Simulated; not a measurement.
**CrAgSe₂: from the end of a run back to its start**

We look at CrAgSe₂: a measured crystal structure (space group R3m, primitive cell doubled), with 8 atoms per cell. Sizeable forces remain on the atoms, so the positions aren't those of the computed minimum. Source: COD entry 9012117, which need not be the ambient phase.

```xyz
8
Lattice="-1.8404 -1.0626 14.1400 1.8404 -1.0626 14.1400 0.0000 2.1252 14.1400" Properties=species:S:1:pos:R:3 pbc="T T T"
Ag    0.0000    0.0000    3.2430
Ag    0.0000    0.0000   24.4530
Cr    0.0000    0.0000    0.0000
Cr    0.0000    0.0000   21.2100
Se    0.0000    0.0000    5.7140
Se    0.0000    0.0000   26.9240
Se    0.0000    0.0000   15.5575
Se    0.0000    0.0000   36.7675
```

Site labels below count the atoms in this order, from 1.

These are results of DFT, PBE, PAW, plane waves, scalar-relativistic in a development build ahead of 0.2.0, not measurements.

| Setting | Value |
| --- | --- |
| Plane-wave cutoff | 420 eV |
| k-point mesh | 5×5×5 (Γ-centred) |
| Occupations | Fermi–Dirac smearing, 0.02 eV |
| Valence electrons | 130 |

Moments by site are taken inside atomic spheres; the rest lies between them.

Gaps of semilocal functionals run low against measured ones.

In a plain SCF nothing is tried after convergence. Default search: extra SCF cycles where an unstable direction or a doubtful shell filling shows. With a search on, the program may also reshape the start on open shells. Ends within 0.2 meV/atom and 0.1 μB count as one state.

One run gave this history:

| iteration | Harris–Foulkes energy + 43818 (eV) | largest residual (eV) | M (μB) | absolute moment (μB) |
| --- | --- | --- | --- | --- |
| 1 | 0.4049 | 7.49e+01 | 2.53 | 3.37 |
| 2 | -0.2366 | 1.55e+02 | 2.71 | 2.95 |
| 3 | 2.7925 | 8.29e+00 | 2.68 | 3.14 |
| 4 | 3.2105 | 2.66e+00 | 2.73 | 3.50 |
| 5 | 3.3418 | 4.51e+00 | 2.56 | 3.79 |
| 6 | 3.6125 | 3.98e-01 | 2.13 | 4.15 |
| 7 | 3.5502 | 3.10e-01 | 2.04 | 4.26 |
| 10 | 3.2317 | 1.72e+00 | 0.54 | 5.79 |
| 13 | 3.6273 | 3.23e-01 | 3.11 | 3.65 |
| 16 | 3.5401 | 3.01e-01 | 3.63 | 4.30 |
| 19 | 3.4509 | 3.76e-01 | 3.83 | 4.60 |
| 22 | 3.5063 | 2.76e-01 | 3.47 | 4.33 |
| 25 | 3.5468 | 9.73e-02 | 2.79 | 4.08 |
| 28 | 3.5390 | 7.02e-02 | 2.94 | 4.06 |
| 31 | 3.5371 | 2.81e-04 | 2.60 | 4.09 |
| 34 | 3.5368 | 2.02e-05 | 2.60 | 4.10 |
| 37 | 3.5368 | 6.03e-06 | 2.61 | 4.09 |
| 40 | 3.5368 | 4.11e-08 | 2.60 | 4.09 |

It ended ferrimagnetic, site moments Cr3 -0.38, Cr4 2.80 μB, total 2.60 μB per cell, no gap on the k-mesh.

Problem. These set-ups ended in different states. Which one gave the run above?
A. a moment on one site alone, plain SCF [Cr4 3.00 μB]
B. opposed moments +-, plain SCF [Cr3 3.00, Cr4 -3.00 μB]
C. parallel moments, default search for lower states [Cr3 3.00, Cr4 3.00 μB]

Solution. A. The others ended as follows, with energies against this run: “opposed moments +-, plain SCF” antiferromagnetic, -150 meV/atom; “parallel moments, default search for lower states” ferromagnetic, -149 meV/atom.

Time and hardware: 3 timed runs behind this (inputs of 8 atoms) needed 17 to 42 s of wall time each, on 2 threads (processor not recorded).
